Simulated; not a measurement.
**AgPt3: properties at the relaxed cell**

An exercise on one series of results from a longer session: the logs are not shown, and one member is left open.

Program: an electronic-structure code. Level of theory: DFT PBEsol, scalar-relativistic, plane waves, PAW. These are calculated values, not measurements.

2 further runs of the same task are left out: 2 set aside as unsound or not needed.

### The structure to begin with

The structure is cubic, space group Pm-3m (No. 221). The conventional cell has a = 3.940 Å, b = 3.940 Å, c = 3.940 Å, α = 90.00°, β = 90.00°, γ = 90.00°. Around Ag (site symmetry m-3m) lie 12 Pt at 2.79 Å. Pt (site symmetry 4/mmm) has 4 Ag at 2.79 Å and 8 Pt at 2.79 Å in its first shell of neighbours.

Structure file:

```cif
data_structure
_symmetry_space_group_name_H-M 'P 1'
_symmetry_Int_Tables_number 1
_cell_length_a 3.9402
_cell_length_b 3.9402
_cell_length_c 3.9402
_cell_angle_alpha 90.000
_cell_angle_beta 90.000
_cell_angle_gamma 90.000
_cell_volume 61.17
loop_
_atom_site_label
_atom_site_type_symbol
_atom_site_fract_x
_atom_site_fract_y
_atom_site_fract_z
_atom_site_occupancy
Ag1 Ag 0.00000 0.00000 0.00000 1
Pt1 Pt 0.00000 0.50000 0.50000 1
Pt2 Pt 0.50000 0.00000 0.50000 1
Pt3 Pt 0.50000 0.50000 0.00000 1
```

It is the result of an earlier relaxation at this level (volume 15.29 Å³/atom; gap on the mesh: none (metal)).

The first run:

Input file input.yaml:

```yaml
crystal:
  lattice:
    - [3.9401816591, 0.0, 0.0]
    - [0.0, 3.9401816591, 0.0]
    - [0.0, 0.0, 3.9401816591]
  atoms:
    - { symbol: Ag, position: [0.0, 0.0, 0.0] }
    - { symbol: Pt, position: [0.0, 0.5, 0.5] }
    - { symbol: Pt, position: [0.5, 0.0, 0.5] }
    - { symbol: Pt, position: [0.5, 0.5, 0.0] }
basis:
  ecutwfc: 420
kpoints:
  mp_grid: { grid: [10, 10, 10] }
  band_path:
    path:
      - [[0.0, 0.0, 0.0], [0.0, 0.5, 0.0], [0.5, 0.5, 0.0], [0.0, 0.0, 0.0], [0.5, 0.5, 0.5], [0.0, 0.5, 0.0]]
      - [[0.5, 0.5, 0.5], [0.5, 0.5, 0.0]]
    npoints: 14
hamiltonian:
  xc: pbesol
scf:
  occupations: { method: gaussian, width: 0.1 }
  n_extra_bands: 10
output:
  forces: true
  stress: true
  eigenvalues: true
  populations: true
  dos: { projected: true, de: 0.02, nscf_kmesh: { grid: [15, 15, 15] } }
  bader: true
```

Command:

```sh
$ dft run input.yaml --threads 1 --pin off --max-ram 2560MiB --backend cpu --events-out ev --progress --plain --runs-dir out
```

Steps of the session up to this table: Static run: bands, density of states and charges; Back to the database's cell; The cell scaled to 0.97 of its volume; Volume × 1.03; Volume × 0.94; The cell scaled to 1.06 of its volume; The cell scaled to 0.91 of its volume; Volume × 1.10; Volume × 0.88.

One of the session's tables, all rows but one given; the rest of the session is left out.

It belongs to the step «Equation of state». 

```
volume (Å³/atom)  energy above the lowest point (meV/atom)  pressure (GPa)
          13.458                                     216.5           43.36
          13.917                                     113.3           29.23
          14.375                                      46.9           17.56
          14.834                                         ?               ?
          15.293                                       0.0            0.00
          15.752                                       9.7           -6.53
          16.210                                      36.4          -11.88
          16.822                                      93.1          -17.52
```

Q: Estimate the row for volume (Å³/atom) = 14.834 from the others.

Worked estimate for «energy above the lowest point (meV/atom)». A straight line through the neighbours (14.375, 46.9) and (15.293, 0.0) gives 46.9 + (0.0 − 46.9) × (14.834 − 14.375) / (15.293 − 14.375) = 23.4; a parabola fitted to 4 rows on both sides gives 10.7.

The run gave: energy above the lowest point (meV/atom): 10.9; pressure (GPa): 7.93. In «energy above the lowest point (meV/atom)» the line misses by +12.5 and the parabola by -0.2.

Wall times with 4 atoms in the input, where recorded: PBEsol single point (9 runs), 6.7 to 46 s each; PBEsol cell relaxation, 29 s. They ran on one thread of various Arm Neoverse and Intel Xeon processors. This isn't a like-for-like benchmark. The hosts were shared, so the times are rough. The program was a development build.
